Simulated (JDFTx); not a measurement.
CdTe, 4 atoms in the cell. The structure is hexagonal, space group P6_3mc (No. 186). The conventional cell has a = 4.633 Å, b = 4.633 Å, c = 7.602 Å, α = 90.00°, β = 90.00°, γ = 120.00°. Around Te (site symmetry 3m) lie 4 Cd at 2.84 to 2.85 Å. Cd (site symmetry 3m) has 4 Te at 2.84 to 2.85 Å as nearest neighbours. Measurements of this composition are mostly on another form, of space group No. 216.

- Program: JDFTx 1.7.0 (patched build)
- Task: single point
- Functional: PBEsol
- Potentials or basis: PseudoDojo-SR-PBEsol-0.4.1-standard with smoothed tails
- Cutoff: 1388 eV
- Density cutoff: 11102 eV
- k mesh: 7 × 7 × 4
- Occupations: fermi-dirac, width 0.05 eV
- Spin: no spin polarisation
- Local potential set to -Z/r beyond: 6 bohr
- Bands: 46
- Density cutoff over wavefunction cutoff: 8
- Max SCF steps: 100
- SCF threshold on the energy: 1e-09 Ha
- Solver of the electrons: scf
- Further solve for the empty bands: yes

Potentials or basis: PseudoDojo-SR-PBEsol-0.4.1-standard with smoothed tails.

Launch:

```bash
$ jdftx -c 1 -i CdTe.in -o CdTe.out
```

Hardware: 1 thread of Arm Neoverse V2, on a shared host.

**Question.** Estimate the wall time of this run.

**Answer.** It took 15 min on 1 thread of Arm Neoverse V2 (shared host), peak memory 0.89 GiB. Counts: scf iterations 14, bands 46, k points 24, plane waves 16594.
